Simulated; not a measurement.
## One structure, 3 elements: ScCu2, ScAg2, ScAu2

Plane-wave DFT with scalar-relativistic PAW potentials, cutoff 420 eV, Γ-centred meshes chosen by cell and gap, Gaussian smearing with energies taken to zero width. Every cell was relaxed (cell and atoms) in a run of its own, within the symmetry of its start. Functional: PBE.

All members share space group I4/mmm and the same sites; only the element on one set of sites changes (Cu, Ag, Au). Members needn't be the stable form of their composition. Energies over the elements, where given, are against the elements' standard states in the same functional (H₂, N₂, O₂ and halogens uncorrected, Hg as a solid). The first member:

Space group I4/mmm (No. 139). a = 3.308 Å, b = 3.308 Å, c = 8.371 Å, α = 90.00°, β = 90.00°, γ = 90.00°
```csv
atom,site,symmetry,x,y,z
Sc,2a,4/mmm,0.0000,0.0000,0.0000
Cu,4e,4mm,0.5000,0.5000,0.1732
```

| compound | V (Å³/atom) | a (Å) | c (Å) | energy over elements (eV/atom) |
| --- | --- | --- | --- | --- |
| ScCu2 | 15.27 | 3.308 | 8.371 | -0.263 |
| ScAu2 | 18.72 | 3.570 | 8.815 | -0.832 |

Predict the member with Ag.

V (Å³/atom) 19.03, a (Å) 3.568, c (Å) 8.966, energy over elements (eV/atom) -0.316. Interpolating linearly in period between Cu and Au would give 16.99 Å³/atom (10.7 % too small), with -0.548 eV/atom over the elements. Over the whole series the volume has no steady trend down the group (least for Cu); all are metallic on the mesh; binding against the elements strengthens. Au is no larger than Ag here (18.72 against 19.03 Å³/atom), as one expects from the lanthanide contraction and relativistic shrinking of 6s.

Spin-orbit coupling is left out, which matters for the bands of heavy elements.

Time and hardware: 7 timed runs behind this needed 4.6 s to 2.3 min of wall time each (median 8.8 s), on 1 to 2 threads of AMD EPYC 7R43 (Zen 3) or Intel Xeon Platinum 8375C (Ice Lake), where recorded. Launch command of the longest: `dft run input.yaml --threads 1 --pin off --max-ram 1331MiB --backend cpu --events-out ev --progress --plain --runs-dir out`. Some hosts were shared, so the times are rough. The program was a development build.
